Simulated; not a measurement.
Level of theory: DFT PBE, scalar-relativistic, plane waves, PAW. All cells share a 420 eV cutoff and Γ-centred k meshes spaced at most about 0.3 Å⁻¹ (about 0.25 or finer for metals, 2π included). No spin polarisation.

Each guess is relaxed in cell and atoms at zero pressure, on a coarse mesh first where it starts far from rest and then on a converged one. The steps can't lower the symmetry of the start, but it can rise. Energies are static (0 K, no zero-point motion).

This guess for ScCu isn't its lowest structure:

```
Sc Cu
1.0
     4.08980    0.00000    0.00000
    -2.04490    3.54187    0.00000
     0.00000    0.00000    4.36918
Sc Cu
2 2
Direct
  0.33333 0.66667 0.00000
  0.66667 0.33333 0.00000
  0.33333 0.66667 0.50000
  0.66667 0.33333 0.50000
```

Problem. What does it relax into?

Solution. P6/mmm at 15.8 Å³/atom → P6/mmm at 24.0 Å³/atom. Conventional cell: a = 4.672 Å, c = 5.082 Å. Sc is surrounded by 2 Cu at 2.54 Å and 3 Sc at 2.70 Å; Cu is surrounded by 2 Sc at 2.54 Å and 3 Cu at 2.70 Å.

```cif
data_structure
_symmetry_space_group_name_H-M 'P6/mmm'
_symmetry_Int_Tables_number 191
_cell_length_a 4.6720
_cell_length_b 4.6720
_cell_length_c 5.0817
_cell_angle_alpha 90.000
_cell_angle_beta 90.000
_cell_angle_gamma 120.000
_cell_volume 96.06
loop_
_atom_site_label
_atom_site_type_symbol
_atom_site_symmetry_multiplicity
_atom_site_Wyckoff_symbol
_atom_site_fract_x
_atom_site_fract_y
_atom_site_fract_z
_atom_site_occupancy
Sc1 Sc 2 c 0.33333 0.66667 0.00000 1
Cu1 Cu 2 d 0.33333 0.66667 0.50000 1
```

Problem. Compare it with the lowest ScCu structure at this level.

Solution. It lies 1.44 eV/atom above the lowest of the 6 forms computed, a structure that the Crystallography Open Database (COD) lists, of the caesium chloride type. Space group Pm-3m (No. 221), cubic, a = 3.259 Å. Around Sc lie 8 Cu at 2.82 Å and 6 Sc at 3.26 Å; Cu has 8 Sc at 2.82 Å and 6 Cu at 3.26 Å. That form has 17.3 Å³/atom and no gap on its mesh, nor has the guess's end. Counting all near atoms (those within 1.25 times the shortest distance at each site; a plus sign parts nearer from farther groups), the guess's end has Sc 5, Cu 5 and the lowest form has Sc 8+6, Cu 8+6.

Some candidate types were left out of the draw beforehand, so a known form may be missing.
